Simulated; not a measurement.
Space group Pm-3m (No. 221). a = 3.189 Å, b = 3.189 Å, c = 3.189 Å, α = 90.00°, β = 90.00°, γ = 90.00°
| atom | site | symmetry | x | y | z |
| --- | --- | --- | --- | --- | --- |
| In | 1b | m-3m | 0.5000 | 0.5000 | 0.5000 |
| Rh | 1a | m-3m | 0.0000 | 0.0000 | 0.0000 |

Equation of state of this InRh structure (not necessarily the ground state), with shape and atoms relaxed at each volume where symmetry leaves them free. It has no gap at any of these volumes. These are results of DFT PBEsol, scalar-relativistic, plane waves, PAW, not measurements.

Settings: cutoff 420 eV, Γ-centred mesh 14×14×14 on the computed 2-atom cell, Gaussian smearing of 0.10 eV; no spin polarisation.

| V (Å³/atom) | E − E(largest V) (meV/atom) | P (GPa) |
| --- | --- | --- |
| 14.272 | 90.80 | 30.75 |
| 14.758 | 12.96 | 20.85 |
| 15.245 | -37.41 | 12.60 |
| 15.731 | -64.86 | 5.72 |
| 16.218 | -73.19 | -0.02 |
| 16.705 | -65.57 | -4.81 |
| 17.191 | -44.66 | -8.78 |
| 17.840 | 0.00 | -13.04 |

**Question.** Fit a third-order Birch–Murnaghan equation to E(V).

**Answer.** V0 = 16.21 Å³/atom, B0 = 175 GPa, B0' = 5.1.

Wall-clock times with 2 atoms in the input, where recorded: PBEsol single point (7 runs), 3.9 to 4.5 s each; PBEsol cell relaxation, 19 s. They ran on one thread of Arm Neoverse V1. Each time covers all that its run computed. The hosts were shared with other jobs. The program was a development build.
